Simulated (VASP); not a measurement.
## MoSe2: relaxation of cell and atoms with PBE

Crystal: MoSe2.

```
CELL_PARAMETERS angstrom
1.64600 0.95032 6.46400
-1.64600 0.95032 6.46400
0.00000 -1.90064 6.46400
ATOMIC_POSITIONS crystal
Mo 0.66670 0.66670 0.66670
Se 0.25037 0.25037 0.25037
Se 0.41670 0.41670 0.41670
```

Measurements of this composition are mostly on another form, of space group No. 194.

```yaml
Program: VASP 6.6.1
Task: relaxation of cell and atoms
Functional: PBE
Potentials_or_basis: VASP PAW PBE potentials, release 64 (Mo_sv, Se)
Cutoff: 520 eV
k_mesh: 9 × 9 × 9
Occupations: gaussian, width 0.1 eV
Spin: no spin polarisation
Further_INCAR_settings: ALGO = Normal; EDIFF = 1e-06; IBRION = 2; EDIFFG = -0.01; NSW = 90; ISIF = 3
```

```yaml
Relaxed_volume: 23.06 Å³/atom
Relaxed_cell: a = 7.481 Å, b = 7.481 Å, c = 7.481 Å, α = 25.67°, β = 25.67°, γ = 25.67°
Space_group_after_relaxing_to_0.05_Å: R3m (No. 160)
Energy_gained_by_relaxing: 40.0 meV/atom
Ionic_steps: 30
Pressure_after_relaxing: 0.0 GPa
Largest_force_after_relaxing: 0.008 eV/Å
Band_gap_on_the_k_mesh: 1.36 eV, indirect (least direct gap 1.44 eV)
```

Forces on the atoms (eV/Å):
```
Mo   0.000  0.000  0.000
Se   0.000  0.000  0.008
Se   0.000  0.000 -0.008
```

The path:
```
step  energy change (eV)  largest force (eV/Å)  pressure (GPa)  volume (Å³)
   1              0.0000                1.1657            7.98        60.67
   2              0.2344                1.9217          -10.97        69.92
   3             -0.0956                0.1600           -0.30        63.69
   4             -0.0958                0.1154            0.01        63.56
   5             -0.0958                0.0952            0.14        63.50
   6             -0.0978                0.1040            0.22        63.57
   7             -0.1009                0.1972            0.47        63.79
   8             -0.1022                0.1824            0.37        63.98
   9             -0.1056                0.1629            0.10        64.53
  10             -0.1093                0.2798           -0.36        65.63
  11             -0.1096                0.3284           -0.55        66.10
  12             -0.1107                0.3098           -0.47        66.23
  13             -0.1133                0.2672           -0.24        66.62
  14             -0.1160                0.1785            0.26        67.40
  15             -0.1161                0.1880            0.40        67.62
  16             -0.1176                0.0942            0.17        68.02
  17             -0.1184                0.1283           -0.17        68.66
  18             -0.1190                0.0975           -0.18        68.78
  19             -0.1196                0.0798           -0.18        69.06
  20             -0.1198                0.0205            0.16        68.99
  21             -0.1198                0.0252            0.09        69.00
  22             -0.1199                0.0130            0.08        69.07
  23             -0.1199                0.0041            0.05        69.15
  24             -0.1199                0.0019            0.05        69.14
  25             -0.1199                0.0006            0.05        69.13
  26             -0.1199                0.0010            0.08        69.14
  27             -0.1199                0.0018            0.05        69.14
  28             -0.1199                0.0120           -0.03        69.19
  29             -0.1199                0.0100           -0.03        69.18
  30             -0.1199                0.0080           -0.01        69.18
```

Final structure:
```yaml
crystal:
  lattice:
    - [1.66185, 0.95947, 7.23083]
    - [-1.66185, 0.95947, 7.23083]
    - [0.00000, -1.91894, 7.23083]
  atoms:
    - { symbol: Mo, position: [0.66681, 0.66681, 0.66681] }
    - { symbol: Se, position: [0.25650, 0.25650, 0.25650] }
    - { symbol: Se, position: [0.41046, 0.41046, 0.41046] }
```

Levels at points of the mesh, in eV from the valence-band top:
| k point | band 10 | band 11 | band 12 | band 13 | band 14 | band 15 | band 16 | band 17 |
| --- | --- | --- | --- | --- | --- | --- | --- | --- |
| (0.00, 0.00, 0.00) | -1.24 | -1.23 | -1.23 | -0.59 | 2.73 | 2.73 | 2.99 | 2.99 |

It took 35 min on 1 thread of Intel(R) Xeon(R) 6975P-C (Granite Rapids), on a shared host, peak memory 0.44 GiB.

Caveat: an odd mesh through Γ misses points on the zone boundary, where band edges often lie; the volume moved by +14 % from the deposited cell, more than functionals usually miss.
